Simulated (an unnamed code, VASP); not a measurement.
## Ag in VASP and in the unnamed code

```
Ag
1.0
     2.74713    0.00000    0.00000
     0.00000    2.74713    0.00000
     0.00000    0.00000   14.82595
Ag
4
Direct
  0.00000 0.00000 0.22127
  0.00000 0.00000 0.40861
  0.00000 0.00000 0.59139
  0.00000 0.00000 0.77873
```

Alike in both runs: task relaxation of cell and atoms; functional PBE; k mesh 12 × 12 × 4; occupations gaussian, width 0.1 eV; no spin polarisation.

```csv
,VASP,unnamed code
version,VASP 6.6.1,unnamed code
potentials or method,"VASP PAW PBE potentials, release 64 (Ag)","scalar-relativistic, plane waves, PAW"
plane-wave cutoff (eV),600,420
valence electrons in the cell,44,76
```

```csv
,VASP,unnamed code,unnamed code less VASP
"gap on the k mesh at the Fermi level, each at its own relaxed structure (eV)",none,none,-
relaxed volume (Å³/atom),27.85,27.81,-0.042
relaxed cell length with the largest relative difference (Å),14.841,14.793,-0.0479
```

A gap of «none» marks a metal or a gap that the smearing closes. The two sets of potentials don't hold the same shells in valence.

How long it took:

- unnamed code: 21 s of wall time on 2 threads of an Intel Xeon 6975P-C (Granite Rapids), started by `dft run input.yaml --threads 2 --pin off --max-ram 5120MiB --backend cpu --events-out ev --progress --plain --runs-dir out`.

Each run was timed once on a shared host, so it is rough. The unnamed code's time covers its whole relaxation, of 4 steps. The unnamed code was a development build. These times show the scale of the cost.
